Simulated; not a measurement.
**What DFT gives for TaNO**

```
O Ta N
1.0
     4.96764    0.00000    0.00000
     0.00000    5.02737    0.00000
    -0.88112    0.00000    5.10116
O Ta N
4 4 4
Direct
  0.06300 0.32800 0.34600
  0.93700 0.82800 0.15400
  0.93700 0.67200 0.65400
  0.06300 0.17200 0.84600
  0.29400 0.04600 0.21500
  0.70600 0.54600 0.28500
  0.70600 0.95400 0.78500
  0.29400 0.45400 0.71500
  0.44200 0.74400 0.48100
  0.55800 0.24400 0.01900
  0.55800 0.25600 0.51900
  0.44200 0.75600 0.98100
```

The numbers come from plane-wave PAW DFT: PBE, no spin polarisation, 420 eV, 5×5×5 Γ-centred k points, fermi-dirac occupations (width 0.1 eV). Nothing was relaxed.

(1) What is the character of the valence top and the conduction bottom?

(2) Where is the largest force?

(3) What is the band gap?

(4) What is the formation energy?

(5) Is the cell too large or too small?

Origin: a database entry at a rescaled volume. Caveats: atoms or cell far from equilibrium.

Answers

(1) Within 0.7 eV of the edges, the states project mainly on N p (66 %) and O p (19 %) below the gap and on Ta d (79 %) above it.

(2) The largest is on N9 (and as large on other atoms): 1.67 eV/Å, components (-0.13, 1.65, -0.20). It makes 119° with the line to a nearest neighbour, Ta6 at 2.05 Å.

(3) The gap is 1.98 eV, indirect (the least direct gap found is 2.22 eV). A semilocal functional usually gives too small a gap.

(4) -1.89 eV an atom against the elements' usual phases (free molecules for gases, crystals otherwise, with no correction for O₂ or N₂), so it is bound against them; other compounds may still compete. Relaxing would lower it.

(5) The pressure is 7.0 GPa (compression positive), so with the atoms held at these fractions the cell would first expand; the forces are large, so a full relaxation may end otherwise. The principal stresses 4.9, 6.5, 9.6 GPa differ, so its shape would change too.

Cost: the run behind this (12 atoms in its input) took 2.7 min of wall time on one thread (processor not recorded). The program was a development build.
